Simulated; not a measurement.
Crystal: CrSBr.

```
Br Cr S
1.0
     3.54046    0.00000    0.00000
     0.00000    4.75547    0.00000
     0.00000    0.00000    8.39404
Br Cr S
2 2 2
Direct
  0.50000 0.50000 0.33404
  0.00000 0.00000 0.66596
  0.00000 0.50000 0.12126
  0.50000 0.00000 0.87874
  0.00000 0.00000 0.07050
  0.50000 0.50000 0.92950
```

The cell is a database's computed one.

Base run:

```yaml
Program: an electronic-structure code
Functional: r2SCAN
Potentials_or_basis: built-in PAW
Cutoff: 500 eV
Density_cutoff: 2000 eV
k_mesh: 8 × 6 × 3
Occupations: fermi-dirac, width 0.05 eV
Spin: collinear spin, ferromagnetic start
Starting_moments: "[0.0, 0.0, 3.0, 3.0, 0.0, 0.0] μB"
```

Its results: band gap on the k mesh 1.01 eV, indirect (least direct gap 1.02 eV); pressure 0.0 GPa; net moment 6.00 μB per cell; site moments Br -0.00; Cr +2.79; S -0.12 μB; largest force 0.007 eV/Å.

**Question.** The run is repeated on the same cell with these changes: hubbard terms from none to Cr d U = 6.2 eV; hubbard projectors from none to ortho-atomic (the default). What comes out?

**Answer.** Band gap on the k mesh 0.60 eV, indirect (least direct gap 0.75 eV); pressure 4.8 GPa; net moment 6.00 μB per cell; site moments Br -0.14; Cr +3.20; S -0.36 μB; largest force 0.511 eV/Å.

Caveats: the magnetic or orbital state may not be the lowest; only a ferromagnetic start was run, and an antiferromagnetic order may lie lower in energy; the PAW data sets come from PBE, with cores solved anew for the run's functional, which leaves a small shift of forces and pressure.

Not every run made on this cell is shown here.

Wall-clock times with 6 atoms in the input: r2SCAN band structure, 63 s on 2 threads of Intel Xeon 6975P-C (Granite Rapids); r2SCAN+U band structure, 2.8 min on 2 threads of Arm Neoverse V1. Launch command of the longer: `dft run input.yaml --threads 2 --pin off --max-ram 5120MiB --backend cpu --events-out ev --progress --plain --runs-dir out`. Each time covers all that its run computed. The hosts were shared with other jobs. The program was a development build.
